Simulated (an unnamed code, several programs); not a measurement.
SrZn2Sb2 (started from an entry of an open crystallographic database), relaxed with PBE in the unnamed code (plane waves, PAW): the symmetry is P-3m1 (No. 164, trigonal); conventional cell a = 4.569 Å, c = 7.723 Å, 27.92 Å³ an atom. Sr is surrounded by 6 Sb at 3.37 Å; Zn is surrounded by 4 Sb at 2.74–2.81 Å; Sb is surrounded by 4 Zn at 2.74–2.81 Å and 3 Sr at 3.37 Å. The cell was then scaled with its shape and fractional coordinates held, which makes it stiffer than a relaxed compression. (Simulation; spin polarisation is off.)

| V (Å³/atom) | E (meV/atom) |
| --- | --- |
| 26.248 | 15.26 |
| 27.086 | 3.56 |
| 27.923 | 0.00 |
| 29.599 | 12.62 |

(1) Pass a cubic E = c₀ + c₁u + c₂u² + c₃u³, with u = V − 27.714 Å³, through these points.

(2) Where is the minimum, and what bulk modulus follows?

(3) Predict the energy and the pressure at the withheld volume, 28.761 Å³.

Results:

(1) c₀ = 0.19, c₁ = -1.984, c₂ = 5.173, c₃ = -0.3304 (meV and Å³).

(2) dE/du = 0 at u = +0.195, so V₀ = 27.91 Å³. B = V₀ d²E/dV² = 27.91 × (2c₂ + 6c₃u) = 27.91 × 9.959 = 278 meV/Å³, and 1 meV/Å³ is 0.16022 GPa: 45 GPa. A third-order Birch-Murnaghan fit to all five points gives 27.91 Å³ and 44 GPa.

(3) With u = +1.047: E ≈ 3.40 meV and P = −dE/dV ≈ -1.24 GPa. The run gives 3.37 meV and, from its stress, -1.24 GPa.

Run times: 5 of the runs behind this (PBE single point; inputs of 5 atoms) needed 5.1 to 5.8 s of wall time each (median 5.5 s), on 2 threads of Arm Neoverse V1. Launch command: `dft run input.yaml --threads 2 --pin off --max-ram 3686MiB --backend cpu --events-out ev --progress --plain --runs-dir out`. The hosts were shared, and the unnamed code was a development build.
